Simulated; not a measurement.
# Compressing SrAg$_{5}$: a fit and a missing row

SrAg$_{5}$, P6/mmm, a = 5.601 Å, c = 4.598 Å. The structure is a COD entry; whether it is the stable form wasn't checked. The program: PBEsol, PAW, 420 eV, Γ-centred 6×6×8 mesh on 6 atoms, Gaussian smearing 0.10 eV; no spin polarisation. Shape and atoms are relaxed at each volume; pressure is positive in compression.

```tsv
V (Å³/atom)	P (GPa)
18.324	?
18.948	9.26
19.573	5.58
20.198	2.52
20.822	-0.01
21.447	-2.10
22.072	-3.83
22.905	-5.63
```

**Question.** Take V0 = 20.822 Å³/atom, count pressures from its P0 = -0.01 GPa, fit the third-order Birch–Murnaghan form to the other rows, and predict the missing pressure.

**Answer.** With the Eulerian strain f = ½[(V0/V)^(2/3) − 1] and y = (P − P0)/[3f(1 + 2f)^(5/2)], the form is the line y = B0 + 1.5 B0 (B0′ − 4) f. Rows (f, y): 0.03245, 81.4; 0.02105, 79.8; 0.01025, 78.2; -0.00976, 75.0; -0.01906, 73.6; -0.03079, 71.3. Means f = 0.0006900, y = 76.550; Σ(Δf)² = 0.003005, ΣΔfΔy = 0.4757; the slope is their ratio. y = 76.44 + 158.3 f GPa, so B0 = 76.4 GPa and B0′ = 4 + 2 × (158.3)/(3 × 76.44) = 5.38. At V = 18.324, f = 0.04447, y = 83.48 and P = 13.77 GPa. The run gave 13.75 GPa, so the fit is 0.02 GPa too high, within twice the rms miss on the fitted rows (0.01 GPa).

Cost: 8 runs of about 8 core-minutes in all, on Arm Neoverse V1 (shared hosts).